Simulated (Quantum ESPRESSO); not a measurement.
The system is InTe.

```
CELL_PARAMETERS angstrom
0.00000 3.08000 3.08000
3.08000 0.00000 3.08000
3.08000 3.08000 0.00000
ATOMIC_POSITIONS crystal
Te 0.50000 0.50000 0.50000
In 0.00000 0.00000 0.00000
```

Base run:

| Property | Result |
| --- | --- |
| Program | Quantum ESPRESSO 7.5 |
| Functional | M06L |
| Potentials or basis | SG15 PBE 1.2 |
| Cutoff | 952 eV |
| Density cutoff | 3810 eV |
| k mesh | 6 × 6 × 6 |
| Occupations | fermi-dirac, width 0.05 eV |
| Spin | no spin polarisation |

Its results: band gap on the k mesh none (metal or under the smearing width); pressure 4.7 GPa.

**Question.** After a change of settings the same cell gave: band gap on the k mesh none (metal or under the smearing width); pressure 0.5 GPa. Which change was it?
A. functional from M06L to RPBE; k mesh from 6 × 6 × 6 to 8 × 8 × 8
B. functional from M06L to PBE; k mesh from 6 × 6 × 6 to 8 × 8 × 8
C. functional from M06L to r2SCAN
D. functional from M06L to LDA; k mesh from 6 × 6 × 6 to 8 × 8 × 8

**Answer.** C.

Caveats: the potentials were made for another functional, which shifts forces and pressure; some levels on the path didn't converge; spin-orbit coupling is left out, which moves the levels of the heavy elements.

Timing: 9 timed runs behind this (inputs of 2 atoms) took 82 s to 12 min of wall time each (median 84 s), on one thread of AMD EPYC 7B13 (Zen 3). Among them: PBE band structure, 82 s; LDA band structure, 84 s; r2SCAN band structure, 8.9 min; M06L band structure, 12 min. The times give a sense of scale, and aren't a controlled comparison. The hosts were shared with other jobs, which can slow a run.
